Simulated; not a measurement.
# Strain response of TePtSe

Method: DFT PBEsol, scalar-relativistic, plane waves, PAW. Run with 420 eV cutoff, 12×12×8 k-mesh, Gaussian smearing of 0.10 eV, no spin polarisation.

Starting point, cell and atoms relaxed:

```xyz
3
Lattice="3.9124 0.0000 0.0000 -1.9562 3.3883 0.0000 0.0000 0.0000 4.9472" Properties=species:S:1:pos:R:3 pbc="T T T"
Te    0.0000    0.0000    1.3310
Pt    0.0000    2.2588    4.9001
Se    1.9562    1.1294    3.6633
```

Deformation: c alone is stretched, the rest of the cell is held and the atoms relax, all within the symmetry that the strain leaves. Energies are extrapolated to zero smearing. Stress is positive in compression, on the Cartesian axes of the cell above.

Spin–orbit coupling is left out, which can shift energies with elements as heavy as these.

| strain (%) | ΔE (meV/atom) | a (Å) | b (Å) | c (Å) | σxx (GPa) | σyy (GPa) | σzz (GPa) |
| --- | --- | --- | --- | --- | --- | --- | --- |
| -6.0 | 21.1 | 3.912 | 3.912 | 4.650 | 3.75 | 3.75 | 5.77 |
| -4.0 | 8.6 | 3.912 | 3.912 | 4.749 | 2.22 | 2.22 | 3.43 |
| -2.0 | 2.0 | 3.912 | 3.912 | 4.848 | 0.98 | 0.98 | 1.51 |
| +0.0 | 0.0 | 3.912 | 3.912 | 4.947 | 0.00 | 0.00 | -0.01 |
| +2.0 | 1.7 | 3.912 | 3.912 | 5.046 | -0.76 | -0.76 | -1.17 |
| +4.0 | 6.0 | 3.912 | 3.912 | 5.145 | -1.33 | -1.33 | -1.97 |

Wall-clock times with 3 atoms in the input, where recorded: PBEsol single point, 21 s; PBEsol relaxation (5 runs), 65 to 88 s each. They ran on one thread (processor not recorded). The times give a sense of scale, and aren't a controlled comparison. The program was a development build.
